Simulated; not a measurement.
# SrMoO3 (Pm-3m): convergence test of the k-point mesh in Python

How fine a k-point mesh does SrMoO3 (Pm-3m) need? The task is a convergence test of the k-point mesh, for SrMoO3 (Pm-3m).

All numbers are computed with the Python package of the program. Level of theory: DFT PBEsol, plane waves, PAW.

## 1. Starting point

It takes space group Pm-3m (No. 221, cubic). The conventional cell has a = 4.081 Å, b = 4.081 Å, c = 4.081 Å, α = 90.00°, β = 90.00°, γ = 90.00°. Around Sr (site symmetry m-3m) lie 12 O at 2.89 Å. Mo (site symmetry m-3m) has 6 O at 2.04 Å as nearest neighbours. O (site symmetry 4/mmm) has 2 Mo at 2.04 Å and 4 Sr at 2.89 Å as nearest neighbours.

Input file srmoo3.xyz:

```xyz
5
Lattice="4.080579 0.0 0.0 0.0 4.080579 0.0 0.0 0.0 4.080579" Properties=species:S:1:pos:R:3 pbc="T T T"
Sr    2.04028950    2.04028950    2.04028950
Mo    0.00000000    0.00000000    0.00000000
O     2.04028950    0.00000000    0.00000000
O     0.00000000    2.04028950    0.00000000
O     0.00000000    0.00000000    2.04028950
```

## 2. The code

Contents of kconv_srmoo3.py:

```python
'''k-point test for SrMoO3.'''

import warnings

import dft as az
import pandas as pd

SETTINGS = {
    'sigma': 0.05,
    'functional': 'pbesol',
    'tolerance': 1e-07,
}


def main() -> None:
    warnings.simplefilter('ignore', az.DeckWarning)

    xtal = az.Crystal.from_extxyz('srmoo3.xyz')

    setup = (
        xtal.calculation()
        .pseudopotentials('paw')
        .occupations(az.OccupationsMethod.COLD, width=SETTINGS['sigma'])
        .functional(SETTINGS['functional'])
        .scf(tolerance=SETTINGS['tolerance'])
        .stress()
    )

    rows = []
    for value in [(2, 2, 2), (3, 3, 3), (4, 4, 4), (5, 5, 5), (6, 6, 6), (7, 7, 7)]:
        summary = setup.kpoints(*value).run().report
        rows.append((value, summary['free_energy_ev'] / len(summary['lattice']['sites']), summary['n_iterations'], sum(summary['stress_gpa'][i][i] for i in range(3)) / 3, summary['n_kpoints']))

    table = pd.DataFrame(rows, columns=['mesh', 'F/atom (eV)', 'iterations', 'P (GPa)', 'k-points'])
    print(table.round(5).to_string(index=False))

    # the last row is the reference
    for row in rows[:-1]:
        shift = 1000 * (row[1] - rows[-1][1])
        print(f'{row[0]}: {shift:+.2f} meV/atom' + ('  (within 2 meV)' if abs(shift) < 2 else ''))


if __name__ == '__main__':
    main()
```

## 3. The run

Launch:

```console
$ python kconv_srmoo3.py
```

Output:

```text
     mesh  F/atom (eV)  iterations   P (GPa)  k-points
(2, 2, 2)  -2015.32189           6 -16.33517         4
(3, 3, 3)  -2015.24607           6 -14.11801         4
(4, 4, 4)  -2015.31684           7 -15.41908        10
(5, 5, 5)  -2015.34814           6 -16.04103        10
(6, 6, 6)  -2015.32992           7 -15.55388        20
(7, 7, 7)  -2015.32950           7 -15.59087        20
(2, 2, 2): +7.61 meV/atom
(3, 3, 3): +83.43 meV/atom
(4, 4, 4): +12.66 meV/atom
(5, 5, 5): -18.64 meV/atom
(6, 6, 6): -0.42 meV/atom  (within 2 meV)
```

Wall time 9.1 s (1 thread of Arm Neoverse V1, shared host); peak memory 0.45 GiB.

## 4. Run by run

The 6 runs, in the order started:

| run | k mesh | energy from run 6 (meV/atom) | pressure (GPa) | SCF cycles | CPU time (s) |
| --- | --- | --- | --- | --- | --- |
| 1 | [2, 2, 2] | 7.61 | -16.34 | 6 | 0.73 |
| 2 | [3, 3, 3] | 83.43 | -14.12 | 6 | 0.57 |
| 3 | [4, 4, 4] | 12.66 | -15.42 | 7 | 1.1 |
| 4 | [5, 5, 5] | -18.64 | -16.04 | 6 | 1 |
| 5 | [6, 6, 6] | -0.42 | -15.55 | 7 | 1.9 |
| 6 | [7, 7, 7] | 0.00 | -15.59 | 7 | 1.9 |

Energies are free energies F = E - TS of the smeared occupations. 

## 5. Outcome

| quantity | value |
| --- | --- |
| runs compared | 6 |
| last run but one, from the last | -0.42 meV/atom |
| within 5 meV/atom of the last run from | [6, 6, 6] |

From 6×6×6 on it stays within 2 meV an atom of the value at 7×7×7; the first row (2×2×2) is off by 7.6 meV and the last but one by 0.42 meV. That rests on few rows after larger swings, so the series isn't shown to be converged. It goes up and down, since the sum over k-points isn't variational. The pressure moves from -16.34 to -15.59 GPa. Caveats:
- Spin is left out of this run.
- The program warned that this SCF threshold is loose for forces or stresses.
- Pressure is positive in compression.
- At these settings the cell as given stands under about -16 GPa, so it isn't at this functional's equilibrium volume.
- This cell is a computed structure, which may not be the phase found in nature.
- Shifts are counted from the finest mesh, which is itself no proven limit.
